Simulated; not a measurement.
# ScPt: enthalpy against pressure

ScPt, Pm-3m, a = 3.284 Å. The structure is a COD entry; whether it is the stable form wasn't checked. The program: r2SCAN, PAW, 500 eV, Γ-centred 14×14×14 mesh on 2 atoms, Gaussian smearing 0.10 eV; no spin polarisation. Cell and atoms are relaxed at each pressure, and no other structure is tried, so the rows at high pressure may lie past a change of phase. y is the enthalpy over the state at zero pressure; there V0 = 17.715 Å³/atom. The pressures are the targets, met within 0.05 GPa.

```tsv
P (GPa)	y (eV/atom)
-1.0	-0.1109
0.0	0.0000
1.0	0.1102
4.0	0.4367
12.0	1.2804
25.0	?
50.0	4.9139
90.0	8.3123
```

Task: Fit y = c1 P + c2 P² + c3 P³ to the other rows, say what c1 and c2 mean, and predict the missing value.

Result: Least squares on the rows shown. y = 0.11001 P − 0.00028278 P² + 9.6306×10⁻⁷ P³. Since dH/dP = V, c1 is V0: 0.11001 eV/GPa × 160.2 = 17.624 Å³ against 17.715; c2 = −V0/(2B0) gives B0 = 195 GPa, where a Birch–Murnaghan fit to the volumes of the same runs (not shown) gives 152 GPa: a cubic over this range folds the higher terms into c2. At P = 25.0 the fit asked for gives 2.5886 eV/atom. The run gave 2.5835 eV/atom, so the fit is 0.0051 eV/atom too high, 0.061 % of the span of the series, against an rms of 0.0006 eV/atom on the fitted rows. With a term in P⁴ added, a fit to the same known rows predicts 2.5818 eV/atom, so most of the miss is curvature that the known rows already hold.

Spin–orbit coupling is left out, which can shift energies with elements as heavy as these.

Timing: 8 of the runs behind this (inputs of 2 atoms) needed 32 to 85 s of wall time each (median 60 s), on one thread of Arm Neoverse N1 or Arm Neoverse V2. Of these: r2SCAN cell relaxation, 38 s. Launch command: `dft run input.yaml --threads 1 --pin off --max-ram 2560MiB --backend cpu --events-out ev --progress --plain --runs-dir out`. The hosts were shared with other jobs. The program was a development build.
